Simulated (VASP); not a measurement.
# Precision mode: 23 tests in VASP, mode Grüneisen parameters at the zone centre

In 23 series on 18 materials only this choice changed; each option is compared with the first row's run of the same material. Wanted: mode Grüneisen parameters within 0.05.

| Precision mode | Runs | Within half of the tolerance | Further off | No result | Median time against the first row |
|---|---|---|---|---|---|
| Accurate | 23 | 23 | 0 | 0 | 1 |
| Normal | 23 | 15 | 8 | 0 | 0.66 |
| Single | 23 | 10 | 13 | 0 | 0.80 |

Times are compared on one kind of processor with the same number of cores, for runs of at least five seconds.

«Single» is the riskiest: 13 of its 23 runs are further off or give no result. A miss can also stem from a series' other settings, which are as loose as its accuracy allows.

Materials: AlAs, BAs, BN, BP, BeTe, CdSe, GaN, GaP, InAs, InP, KI, MgO, MgS, RuAl, Si, SiC, ZnS, ZnSe.

Timing: 23 timed runs behind this (inputs of 2 atoms) took 6.2 to 37 min of wall time each (median 12 min), on 2 MPI ranks of various AMD EPYC and Intel Xeon processors. The hosts were shared with other jobs, which can slow a run.
